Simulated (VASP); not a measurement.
A run of VASP 6.6.1 is set up as follows.

INCAR

```
SYSTEM = NiO2
PREC = Accurate
ENCUT = 520
EDIFF = 1E-6
ISMEAR = 0
SIGMA = 0.05
LREAL = .False.
LASPH = .True.
NELM = 100
ALGO = Fast
ISIF = 2
LWAVE = .False.
LCHARG = .False.
ISPIN = 2
MAGMOM = 1.06 0 0
LORBIT = 11
LMAXMIX = 4
LDAU = .True.
LDAUTYPE = 2
LDAUL = 2 -1
LDAUU = 6 0
LDAUJ = 0 0
LDAUPRINT = 1
GGA = PE
NBANDS = 22
```

KPOINTS

```
regular mesh
0
Gamma
  8 8 4
  0 0 0
```

Contents of POSCAR:

```
NiO2
1.0
    2.4376995600     -1.4070497400      0.0000000000
    2.4376995600      1.4070497400      0.0000000000
   -1.6073197100      0.0000000000      4.5253091800
Ni O
1 2
Direct
    0.0000000000      0.0000000000      0.0000000000
    0.7380000000      0.7380000000      0.2310000000
    0.2620000000      0.2620000000      0.7690000000
```

Potentials or basis: VASP PAW PBE potentials, release 64 (Ni, O).

Launch:

```bash
$ cat potpaw_PBE.64/Ni/POTCAR potpaw_PBE.64/O/POTCAR > POTCAR
$ mpirun -np 1 vasp_std > vasp.out
```

**Question.** What does it give for the site moments?

**Answer.** Ni +0.47; O -0.20 μB.

**Question.** What does it give for the largest force?

**Answer.** 1.869 eV/Å.

**Question.** What does it give for the net moment?

**Answer.** 0.00 μB per cell.

**Question.** Predict the pressure.

**Answer.** -13.5 GPa.

Forces in eV/Å, atoms in the order of the input:
```
Ni   0.000  0.000  0.000
O    0.211  0.000 -1.857
O   -0.211  0.000  1.857
```

Caveat: forces of over 1 eV/Å show positions far from the minimum, so gaps and moduli don't describe the material at rest. The state reached can hang on the start; a lower one may exist.

Cost: the PBE+U single point behind this (3 atoms in its input) took 94 s of wall time on one MPI rank of Intel Xeon Platinum 8488C (Sapphire Rapids). The host was shared with other jobs.
